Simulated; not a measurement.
Calculated Hg-201 nuclear quadrupole resonance for HgH2SO5

Cell: a Materials Project structure (computed, not necessarily an observed phase), taken as it stands.

```cif
data_HgH2SO5
_symmetry_space_group_name_H-M 'Pna2_1'
_symmetry_Int_Tables_number 33
_cell_length_a 8.0535
_cell_length_b 9.1350
_cell_length_c 5.5531
_cell_angle_alpha 90.000
_cell_angle_beta 90.000
_cell_angle_gamma 90.000
loop_
_atom_site_label
_atom_site_type_symbol
_atom_site_symmetry_multiplicity
_atom_site_Wyckoff_symbol
_atom_site_fract_x
_atom_site_fract_y
_atom_site_fract_z
Hg Hg 4 a 0.3674 0.7074 0.7512
H5 H 4 a 0.3002 0.0063 0.7515
H9 H 4 a 0.4707 0.9870 0.8871
S S 4 a 0.4075 0.3586 0.7500
O17 O 4 a 0.3809 0.2667 0.5294
O18 O 4 a 0.8806 0.2336 0.9702
O25 O 4 a 0.2776 0.4800 0.7501
O29 O 4 a 0.4075 0.9544 0.7444
O33 O 4 a 0.5755 0.4202 0.7501
```

One atom of each set is listed.

All values are calculated (DFT, PBE, plane waves and PAW, scalar-relativistic, 420 eV cutoff, Γ-centred 3×3×5 k-points, Fermi–Dirac smearing 0.02 eV), not measured.

Hg-201: I = 3/2, Q = 387.0 mb (year-2017 value). Static lattice, zero field.

**Question.** At which frequencies do the Hg-201 NQR lines lie?

**Answer.** For I = 3/2 there is one line, ν = (|C_Q|/2)(1 + η²/3)^½.

```
site  atoms  V_zz (10²¹ V/m²)  C_Q (MHz)     η  line frequencies (MHz)
  Hg      4             -22.3       -209  0.29                   105.7
```

The largest force is 0.5 eV/Å, so the atoms aren't at the calculated equilibrium and relaxing them would move these values. Spin–orbit coupling is left out, which by the program's warning shifts gradients at and beside heavy atoms such as Hg by some per cent, and by up to a factor of two.

The run behind this (36 atoms in its input) took 2.8 min of wall time on one thread of Arm Neoverse V1. Launch command: `dft run input.yaml --threads 1 --pin off --max-ram 2560MiB --backend cpu --events-out ev --progress --plain --runs-dir out`. The host was shared, so the time is rough. The program was a development build.
